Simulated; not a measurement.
LiHg:

```
CELL_PARAMETERS angstrom
3.28700 0.00000 0.00000
0.00000 3.28700 0.00000
0.00000 0.00000 3.28700
ATOMIC_POSITIONS crystal
Hg 0.50000 0.50000 0.50000
Li 0.00000 0.00000 0.00000
```

| Quantity | Value |
| --- | --- |
| Program | unnamed code |
| Task | relaxation of cell and atoms |
| Functional | revPBE |
| Potentials or basis | built-in PAW |
| Cutoff | 420 eV (not typed: the program's choice for these potentials) |
| k mesh | 8 × 8 × 8 |
| Occupations | fermi-dirac, width 0.05 eV |
| Spin | no spin polarisation |

At the start: volume 17.76 Å³/atom.

Question: How do energy, volume and symmetry change on relaxing?

Answer: It ends after 5 steps and the volume is 19.80 Å³/atom (+11.5 %); space group Pm-3m (No. 221, to 0.05 Å).

Step by step:
| step | energy change (eV) | largest force (eV/Å) | volume (Å³) |
| --- | --- | --- | --- |
| 1 | 0.0000 | 0.0000 | 35.51 |
| 2 | -0.0410 | 0.0000 | 40.48 |
| 3 | -0.0426 | 0.0000 | 39.76 |
| 4 | -0.0427 | 0.0000 | 39.61 |
| 5 | -0.0435 | 0.0000 | 39.61 |

Final structure:
```xyz
2
Lattice="3.4087 0.0000 0.0000 0.0000 3.4087 0.0000 0.0000 0.0000 3.4087" Properties=species:S:1:pos:R:3 pbc="T T T"
Hg    1.7044    1.7044    1.7044
Li    0.0000    0.0000    0.0000
```

Caveat: the plane-wave basis is chosen anew once the cell has moved, so the energies of steps on either side of that aren't comparable; the PAW data sets come from PBE, with cores solved anew for the run's functional, which leaves a small shift of forces and pressure.

Cost: the revPBE cell relaxation behind this (2 atoms in its input) took 3.2 s of wall time on 2 threads of Arm Neoverse V2, with a peak memory of 0.3 GiB. The command was `dft run input.yaml --threads 2 --pin off --max-ram 5632MiB --backend cpu --events-out ev --progress --plain --runs-dir out`. The host was shared with other jobs. The program was a development build.
